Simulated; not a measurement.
The system is TaSe2.

```
CELL_PARAMETERS angstrom
3.43000 0.00000 0.00000
-1.71500 2.97047 0.00000
0.00000 0.00000 12.71000
ATOMIC_POSITIONS crystal
Ta 0.00000 0.00000 0.75000
Ta 0.00000 0.00000 0.25000
Se 0.66667 0.33333 0.88200
Se 0.33333 0.66667 0.38200
Se 0.66667 0.33333 0.61800
Se 0.33333 0.66667 0.11800
```

Program: an electronic-structure code. Alike in all runs: level PBE; potentials or basis built-in PAW; cell as given; k mesh 7 × 7 × 2; cutoff (eV) 420; smearing fermi-dirac 0.05 eV. Hardware: 2 threads of Arm Neoverse V1, with other jobs on the host.

**Question.** Order these runs on this cell by their wall time, lowest first.
A. task band structure; spin off; points for each segment of the path 14
B. task single point; spin off
C. task band structure; spin SOC, no magnetisation; points for each segment of the path 14

**Answer.** B (3.5 s), A (22 s), C (230 s).
